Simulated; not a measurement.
Density of states of SrNbNO2 (P4/mmm, a = 4.054 Å, b = 4.054 Å, c = 4.092 Å, α = 90.00°, β = 90.00°, γ = 90.00°), in states per eV and primitive cell, averaged over bins of 0.5 eV. Level of theory: DFT PBE, scalar-relativistic, plane waves, PAW.

Plane waves to 420 eV, a k mesh through Γ of 10×10×10 on the computed 5-atom cell and Gaussian smearing (0.10 eV); no spin polarisation.

The cell is relaxed at this level. The states (both spins) are summed by tetrahedra on a 15×15×15 mesh at the self-consistent density. Energies are bin centres; the table starts no lower than −8 eV and ends at 6 eV, or lower where the solved bands end.

The gap is zero at this level, with almost no states at the Fermi level.

```tsv
E − E_F (eV)	total	O 2p	Nb 4d	N 2p	Sr 5s
-6.50	1.85	1.21	0.53	0.00	0.00
-6.00	1.77	1.20	0.43	0.01	0.02
-5.50	2.46	1.55	0.61	0.13	0.05
-5.00	3.60	2.23	0.89	0.28	0.05
-4.50	5.35	3.22	1.15	0.69	0.03
-4.00	3.86	2.68	0.46	0.48	0.02
-3.50	3.10	2.36	0.22	0.32	0.02
-3.00	2.93	2.31	0.18	0.30	0.01
-2.50	1.78	1.02	0.24	0.44	0.01
-2.00	1.63	0.49	0.28	0.76	0.01
-1.50	2.49	0.45	0.26	1.58	0.05
-1.00	3.53	0.73	0.22	2.38	0.03
-0.50	1.58	0.36	0.10	1.04	0.00
0.00	0.12	0.01	0.05	0.05	0.00
0.50	0.54	0.03	0.47	0.03	0.00
1.00	0.85	0.09	0.66	0.07	0.00
1.50	1.15	0.16	0.83	0.10	0.01
2.00	1.62	0.27	1.10	0.14	0.02
2.50	2.75	0.55	1.79	0.20	0.05
3.00	2.14	0.33	1.25	0.27	0.07
3.50	1.96	0.15	1.00	0.45	0.09
4.00	1.42	0.06	0.64	0.28	0.07
4.50	1.26	0.05	0.49	0.03	0.08
5.00	2.19	0.11	0.64	0.04	0.14
5.50	2.98	0.17	0.46	0.06	0.25
```

The columns after the total are the main Löwdin projections on the occupied valence shells of the potentials; 5 others are left out. The rest of the total lies in those, in shells that are empty in the free atom, which aren't projected, and between the atoms.

Whether SrNbNO2 exists in this form wasn't checked.

Cost: 1 run of about 1.3 core-minutes, on Arm Neoverse V1 (shared hosts).